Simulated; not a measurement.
A plane-wave DFT run (scalar-relativistic PAW potentials unless the input names others): input and command.

```yaml
crystal:
  lattice:
    - [2.8999984104, 0.0, 0.0]
    - [-1.4499992052, 2.5114722944, 0.0]
    - [0.0, 0.0, 4.88]
  atoms:
    - { symbol: Au, position: [0.2948727925, 0.6385115967, 0.7295081967] }
    - { symbol: Au, position: [0.6666666667, 0.3333333333, 0.25] }
basis:
  ecutwfc: 420
kpoints:
  mp_grid: { grid: [18, 18, 10] }
hamiltonian:
  xc: pbe
  hubbard: { sites: [{ species: Au, l: d, u_eff: 40.0 }] }
scf:
  occupations: { method: gaussian, width: 0.15 }
  max_iter: 75
output:
  forces: true
  eigenvalues: true
  stress: true
```

```bash
dft run input.yaml --threads 1 --pin off --max-ram 2560MiB --backend cpu --events-out ev --progress --plain --runs-dir out
```

Abridged log:
```
Basis set: ecut = 420 eV, 701 PW (Γ), exchange–correlation on 40×40×72 points (8 copies of the dense FFT grid, shifted against one another)
Bands: 23, of which v1, the nominal top of the filled ones, is band 19 counted from 1 (18 counted from 0)
Symmetry: 2 space group operations
k-points: 1624 of 3240
SCF iter   1: F=—  HF=-26295.498170 eV  |F-HF|=—  |Δ(HF+E_count)|=         —  Δρ=8.18e-3  dr2=8.33e-3  ethr=2.20e-5  ⟨swp⟩=1.2  Hψ=187372  notcnv=0
SCF iter   2: F=—  HF=-26295.499526 eV  |F-HF|=—  |Δ(HF+E_count)|=   1.36e-3  Δρ=4.22e-3  dr2=2.24e-3  ethr=2.19e-5  ⟨swp⟩=2.0  Hψ=68239  notcnv=0
SCF iter   3: F=—  HF=-26295.500697 eV  |F-HF|=—  |Δ(HF+E_count)|=   1.17e-3  Δρ=1.04e-3  dr2=3.00e-4  ethr=5.90e-6  ⟨swp⟩=2.3  Hψ=65083  notcnv=0
SCF iter   4: F=—  HF=-26295.500784 eV  |F-HF|=—  |Δ(HF+E_count)|=   8.75e-5  Δρ=1.62e-4  dr2=9.09e-6  ethr=7.89e-7  ⟨swp⟩=2.1  Hψ=53714  notcnv=0
SCF iter   5: F=—  HF=-26295.500787 eV  |F-HF|=—  |Δ(HF+E_count)|=   3.08e-6  Δρ=3.90e-5  dr2=7.03e-7  ethr=2.39e-8  ⟨swp⟩=2.0  Hψ=55234  notcnv=0
SCF iter   6: F=-26295.500787 eV  HF=-26295.500787 eV  |F-HF|=3.21e-8  |Δ(HF+E_count)|=   1.23e-7  Δρ=1.11e-5  dr2=7.55e-8  ethr=2.63e-10  ⟨swp⟩=4.9  Hψ=141802  notcnv=0
SCF 1 converged in 6 iterations: F = -26295.500787 eV  dr2 = 7.55e-8
SCF converged after 6 iterations
Free energy (F): -26295.500787 eV
Harris-Foulkes:  -26295.500787 eV  (|F-HF|=3.21e-8)
Internal energy: -26295.496661 eV  (E = F + TS)
E sigma→0 (E₀):  -26295.498724 eV
Entropy (-TS):   -0.004126 eV (-2.063 meV/atom)
Fermi energy:    18.280985 eV
--- Forces (eV/Å), atoms counted from 1 ---
  atom   1  Au     0.09355942     0.07867095     0.78091902
  atom   2  Au    -0.09355942    -0.07867095    -0.78091902
--- Stress (GPa, compression-positive) ---
       22.849749       0.488979       0.410229
        0.488979      21.856331       0.346503
        0.410229       0.346503      19.786325
  P = ⅓ Tr σ = 21.4975 GPa (214.975 kbar)
Occupation matrices written to <dir>
```

**Question.** Find the fault.

**Answer.** The fault is an enormous or negative U (hamiltonian.hubbard: not typed → {"sites": [{"species": "Au", "l": "d", "u_eff": 40.0}]}, the first being the value of the sound run). Setting it back cures it. The run converged all the same, with an energy at zero smearing 1.5 eV/atom above the reference's (the Hamiltonian itself differs), pressure 21.50 GPa, largest force 0.790 eV/Å, no gap on the mesh, so convergence alone doesn't show that an input is right. A reference run from the same start on usual settings converged with pressure 2.85 GPa, largest force 0.692 eV/Å, no gap on the mesh.

It took 34 s on 1 thread of AMD EPYC 9R45 96-Core Processor (Zen 5) (shared host), peak memory 1.8 GiB.